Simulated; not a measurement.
Debugging an optical spectrum of GaN, space group P6_3mc (the DFT code, driven from Python).

`optics_gan.py`
```python
import dft as az
import matplotlib.pyplot as plt
import numpy as np
from pymatgen.core import Lattice, Structure
from pymatgen.io.ase import AseAtomsAdaptor

pmg_structure = Structure(
    Lattice([(3.21154, 0.0, 0.0), (-1.60577, 2.78127, 0.0), (0.0, 0.0, 10.35684)]),
    ['Ga', 'Ga', 'Ga', 'Ga', 'N', 'N', 'N', 'N'],
    [
        (0.0, 0.0, 0.28587),
        (1 / 3, 2 / 3, 0.53735),
        (2 / 3, 1 / 3, 0.03735),
        (0.0, 0.0, 0.78587),
        (1 / 3, 2 / 3, 0.84374),
        (0.0, 0.0, 0.59304),
        (2 / 3, 1 / 3, 0.34375),
        (0.0, 0.0, 0.09304),
    ],
)
gan = az.Crystal.from_ase(AseAtomsAdaptor.get_atoms(pmg_structure))

calculation = (
    gan.calculation()
    .functional('PBE')
    .basis(19 * az.Ha)
    .kpoints(spacing=0.4, center='monkhorst-pack')
    .occupations('fixed')
    .optics(energy_step=0.05, nscf_kmesh=(12, 12, 4), spectra_wanted_up_to=10)
)
res = calculation.run()
spectra = res.optics()
energy, filling = np.asarray(spectra.photon_energy_ev), spectra.band_filling
gapped = filling.kind == 'insulating'
eps1 = np.asarray(filling.eps1 if gapped else filling.eps1_interband)[:3].mean(axis=0)
eps2 = np.asarray(filling.eps2 if gapped else filling.eps2_interband)[:3].mean(axis=0)
print('filling:', filling.kind, '- valid up to', round(spectra.valid_up_to_ev, 2), 'eV,', spectra.n_bands, 'bands')
top = min(12, spectra.valid_up_to_ev)
shown = energy <= top
plt.figure(figsize=(4.8, 3.2))
plt.plot(energy[shown], eps1[shown], label='eps1')
plt.plot(energy[shown], eps2[shown], label='eps2')
plt.xlabel('photon energy (eV)')
plt.legend()
plt.tight_layout()
plt.savefig('optics.png', dpi=100)
peak = int(np.argmax(np.where(shown & (energy > 0.3), eps2, 0)))
print(f'strongest absorption at {energy[peak]:.2f} eV, eps2 = {eps2[peak]:.2f}')
if gapped:
    print('eps_inf, bands beyond those summed included:', np.round(filling.eps_inf[:3], 3))
print('f-sum electrons:', np.round(filling.get('f_sum_n_eff'), 3))
```

```console
$ python optics_gan.py
Traceback (most recent call last):
  File "optics_gan.py", line 31, in <module>
    res = calculation.run()
  ...
dft.errors.InputError: .kpoints: center="monkhorst-pack" beside spacing= or density=, whose divisions the engine derives: the centring is half a step where a division is even and none where it is odd, and no deck key says so. Give the divisions (mesh= or length=), or center="gamma", with shift=0.5 for a mesh half a step off Γ  [kpoints.mp_grid.shift]
$ echo $?
1
```
(Library frames cut from the traceback.)

What is wrong, and how is it mended?

The fault: a Monkhorst-Pack centre can't go with a spacing. The change:

```diff
--- before
+++ after
@@ -26,3 +26,3 @@
     .basis(19 * az.Ha)
-    .kpoints(spacing=0.4, center='monkhorst-pack')
+    .kpoints(12, 12, 2)
     .occupations('fixed')
```

After the fix:

Output of `python optics_gan.py`:
```text
DeckWarning: the atoms were moved onto the symmetric positions of the space group found under crystal.symmetry.tolerance 1.0e-5 (fractional; no operation is sought that the atoms, as they stand in a round, miss by more than twice it, and no atom is moved by as much as it), and the run uses the moved positions. Before a round's move an operation carried an atom to 1.04e-4 Å from where it should land, the largest such distance. Atom 4 (counting from 0) moved farthest, by 5.18e-5 Å; the longest [...]
filling: insulating - valid up to 16.24 eV, 60 bands
strongest absorption at 4.10 eV, eps2 = 11.64
eps_inf, bands beyond those summed included: [7.542 7.542 8.573]
f-sum electrons: [25.27  25.27  24.836]
```
(Warnings from the package without file and line, shortened.)

Reading the output:
- Averages over directions belong to no single polarisation, least of all in layered crystals.
- The structure comes from a database of computed cells and needn't be a stable or known phase.
- Independent-particle spectra on Kohn-Sham bands hold no excitons, and semilocal gaps are too small.
- It ran for 7.6 min on 1 thread of Arm Neoverse V1 (shared host), peak memory 1.8 GiB.
